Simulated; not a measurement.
Runs of the program on BaFeO3. Symmetry: Pm-3m, No. 221, cubic system. The conventional cell has a = 4.020 Å, b = 4.020 Å, c = 4.020 Å, α = 90.00°, β = 90.00°, γ = 90.00°. Around Ba (site symmetry m-3m) lie 12 O at 2.84 Å. Fe (site symmetry m-3m) has 6 O at 2.01 Å as nearest neighbours. Around O (site symmetry 4/mmm) lie 2 Fe at 2.01 Å.

| task | spin | fixed moment (μB) | k mesh | points for each segment of the path | pressure (GPa) | moment (μB) |
| --- | --- | --- | --- | --- | --- | --- |
| single point | collinear, ferromagnetic start | 1.5 | 6 × 6 × 6 | - | -17.0 | 1.50 |
| single point | collinear, ferromagnetic start | 4.5 | 6 × 6 × 6 | - | -9.0 | 4.50 |
| band structure | non-collinear, ferromagnetic start, SOC | - | 7 × 7 × 7 | 14 | -12.3 | (b) |
| single point | collinear, ferromagnetic start | 6.0 | 6 × 6 × 6 | - | (a) | 6.00 |
| single point | collinear, ferromagnetic start | 3.8 | 6 × 6 × 6 | - | -12.5 | 3.80 |

Alike in all rows: level PBEsol; potentials or basis built-in PAW; cell as given; cutoff (eV) 420; smearing fermi-dirac 0.05 eV.

Problem. Fill in the values left out.

Solution. (a) 2.0; (b) 3.86.

Caveats: a cell with one magnetic atom can't hold antiferromagnetic order, which such compounds often take; the PAW data sets come from PBE, with cores solved anew for the run's functional, which leaves a small shift of forces and pressure; the thresholds are loose for stress; the total moment is fixed, so each spin has its own Fermi level (some runs).

Wall-clock times with 5 atoms in the input: PBEsol single point (4 runs), 1.3 to 1.7 s each; PBEsol band structure with spin-orbit coupling, 21 s. They ran on 2 threads of AMD EPYC 9R45 (Zen 5). Launch command: `dft run input.yaml --threads 2 --pin off --max-ram 5632MiB --backend cpu --events-out ev --progress --plain --runs-dir out`. Each time covers all that its run computed. The hosts were shared, so the times are rough. The program was a development build.
